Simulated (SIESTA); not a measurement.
The system is MgMn2B2O6.

```xyz
11
Lattice="5.0219 0.0000 0.0000 2.5085 4.4109 0.0000 1.7696 -0.5201 5.5928" Properties=species:S:1:pos:R:3 pbc="T T T"
Mn    5.0779    2.8865    2.0073
Mn    7.5032    4.3362    0.1653
Mg    4.1635    0.8550    3.9462
O     3.8620    1.1432    1.9315
O     7.4502    3.5787    4.5703
O     7.3349    1.1681    4.5941
O     2.0186    2.6078    1.4063
O     1.6904    0.2296    1.4746
O     5.3516    2.4759    4.1585
B     2.4971    1.3366    1.5966
B     6.7429    2.4002    4.4436
```

The cell comes from a database or a generator and needn't be the stable form of this composition.

* Program: SIESTA 5.4.2
* Task: single point
* Functional: PBEsol
* Potentials or basis: PseudoDojo 0.4 standard (PBEsol files)
* Basis: DZP (energy shift 0.003 Ry; two zetas on semicore shells)
* Grid cutoff: 800 Ry
* Energy shift: 0.003 Ry
* k mesh: 7 × 6 × 5
* Occupations: fermi-dirac, width 0.05 eV
* Spin: collinear spin, ferromagnetic start
* Starting moments: [4.0, 4.0, 0.0, 0.0, 0.0, 0.0, 0.0, 0.0, 0.0, 0.0, 0.0] μB

On this cell: pressure -4.0 GPa; largest force 0.707 eV/Å; net moment 10.00 μB per cell; site moments Mn +4.82, +4.86; Mg -0.02; O +0.05, +0.03, +0.07; B +0.03, +0.00 μB; band gap on the k mesh 1.49 eV, indirect (least direct gap 1.56 eV).

The same run follows on a disturbed copy (atoms moved at random, drawn with an rms of 0.05 Å):

```
CELL_PARAMETERS angstrom
5.02194 0.00000 0.00000
2.50854 4.41090 0.00000
1.76956 -0.52012 5.59279
ATOMIC_POSITIONS crystal
Mn 0.54202 0.69368 0.36585
Mn 0.98125 0.99407 0.03608
Mg 0.44476 0.26861 0.70730
O 0.50124 0.29178 0.33773
O 0.74628 0.90100 0.81692
O 0.98648 0.35708 0.81863
O 0.00368 0.61666 0.25213
O 0.19685 0.07832 0.27102
O 0.47829 0.64476 0.74896
B 0.22258 0.34003 0.28963
B 0.73755 0.63645 0.80198
```

**Question.** What changes?

**Answer.** The energy moves by +7.5 meV/atom; pressure -3.8 GPa; largest force 1.775 eV/Å; net moment 10.00 μB per cell; site moments Mn +4.82, +4.85; Mg -0.02; O +0.06, +0.03, +0.04, +0.07, +0.05; B +0.03, +0.00 μB; band gap on the k mesh 1.43 eV, indirect (least direct gap 1.50 eV).

Forces in eV/Å, atoms in the order of the input:
```
Mn  -0.320  0.228 -0.148
Mn   0.013 -0.055 -0.102
Mg  -0.105  0.173 -0.021
O    0.853  0.346  0.379
O    0.422  0.309  0.350
O    0.369 -0.792  0.374
O   -0.692  1.307 -0.125
O    0.264  0.082  0.079
O   -0.847  0.377 -0.242
B   -0.264 -1.747 -0.168
B    0.307 -0.229 -0.375
```

Stress tensor (GPa, compression positive):
```
-2.94 -1.41  0.40
-1.41 -2.75 -0.64
 0.40 -0.64 -5.75
```

Caveats: short orbitals over semicore shells can move pressures by several GPa; an odd mesh through Γ misses points on the zone boundary, where band edges often lie; the basis of atomic orbitals isn't converged, which shifts pressures, moduli and gaps; only a ferromagnetic start was run, and an antiferromagnetic order may lie lower in energy.

Of two timed runs behind this (PBEsol single point; inputs of 11 atoms), the shorter took 6.2 min of wall time and the longer 6.5 min, on one thread of Arm Neoverse V1. Launch command of the longer: `siesta < MgMn2B2O6.fdf > MgMn2B2O6.out 2>&1`. The hosts were shared, so the times are rough.
